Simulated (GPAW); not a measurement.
A run of GPAW 26.7.0:

Contents of run.py:

```python
import numpy as np
from ase.dft.bandgap import bandgap
from ase.io import read, write
from ase.units import GPa
from gpaw import GPAW, PW
from gpaw.spinorbit import soc_eigenstates

atoms = read('HfS2.xyz')

calc = GPAW(mode=PW(600),
            xc='M06-L',
            kpts={'size': (6, 6, 3), 'gamma': True},
            occupations={'name': 'fermi-dirac', 'width': 0.05},
            nbands=24,
            convergence={'density': 1e-05, 'energy': 1e-05},
            maxiter=150,
            txt='gpaw.txt')
atoms.calc = calc
energy = atoms.get_potential_energy()
forces = atoms.get_forces()
stress = atoms.get_stress()
calc.write('gs.gpw')
write('result.traj', atoms)
print(f'Energy: {energy:.6f} eV')
print('Forces (eV/A):')
print(forces.round(4))
print('Stress (GPa):', (stress / GPa).round(3))
print('Fermi level:', round(calc.get_fermi_level(), 4), 'eV')
print(f'Gap: {bandgap(calc)[0]:.4f} eV, direct: {bandgap(calc, direct=True)[0]:.4f} eV')

path = atoms.cell.bandpath('GMKGALHA,LM,KH', npoints=80, eps=1e-4)
bs_calc = calc.fixed_density(kpts=path, symmetry='off', nbands=38,
                             convergence={'bands': 'CBM+6.0', 'eigenstates': 1e-6}, txt='bands.txt')
bs = bs_calc.band_structure()
bs.write('bs.json')
print(f'Gap on the path: {bandgap(bs_calc)[0]:.4f} eV')

soc = soc_eigenstates(bs_calc, theta=90, phi=45, ignore_xc_potential=True)
np.savetxt('soc_bands.dat', soc.eigenvalues(), fmt='%.4f')
mesh = soc_eigenstates('gs.gpw', theta=90, phi=45, ignore_xc_potential=True)
np.savetxt('soc_mesh.dat', mesh.eigenvalues(), fmt='%.4f')
print('Fermi level with spin-orbit coupling:', round(mesh.fermi_level, 4), 'eV')
```

Contents of HfS2.xyz:

```xyz
3
Lattice="3.6396641800 0.0000000000 0.0000000000 -1.8198320900 3.1520416411 0.0000000000 0.0000000000 0.0000000000 6.0555624700" Properties=species:S:1:pos:R:3 pbc="T T T"
Hf     0.0000000000      0.0000000000      0.0000000000
S     -0.0000000002      2.1013610942      1.4294031071
S      1.8198320902      1.0506805469      4.6261593629
```

Potentials or basis: GPAW PAW data sets (gpaw-data 1.2.1), pw.

Run with:

```bash
$ OMP_NUM_THREADS=1 python run.py
```

Hardware: 1 thread of Arm Neoverse V2, with other jobs on the host.

Problem. How long does it take, and how much memory?

Solution. Run time: 5.1 min on 1 thread of Arm Neoverse V2, on a shared host, peak memory 0.51 GiB. Counts: scf iterations 34, plane waves 2331, bands 24, k points 17.
